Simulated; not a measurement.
# SnS: equation of state with PBEsol

SnS:

```xyz
2
Lattice="0.0000 2.9000 2.9000 2.9000 0.0000 2.9000 2.9000 2.9000 0.0000" Properties=species:S:1:pos:R:3 pbc="T T T"
Sn    2.9000    2.9000    2.9000
S     0.0000    0.0000    0.0000
```

Measurements of this composition are mostly on another form, of space group No. 62.

- Program: an electronic-structure code
- Task: equation of state
- Functional: PBEsol
- Potentials or basis: all-electron LAPW, scalar-relativistic
- Basis error allowed: 0.0005 eV/atom
- k mesh: 8 × 8 × 8
- Occupations: fermi-dirac, width 0.05 eV
- Spin: no spin polarisation

- Equilibrium volume: 23.63 Å³/atom
- Bulk modulus: 61 GPa
- Pressure derivative of the bulk modulus: 4.1

Energy against volume, from the lowest point:
| volume (Å³/atom) | energy (meV/atom) |
| --- | --- |
| 22.926 | 3.88 |
| 23.413 | 0.00 |
| 23.901 | 0.16 |
| 24.389 | 3.97 |
| 24.877 | 11.05 |
| 25.365 | 21.08 |
| 25.852 | 33.78 |

All runs of the series together: 46 s on 1 thread of Arm Neoverse V1, with other jobs on the host.
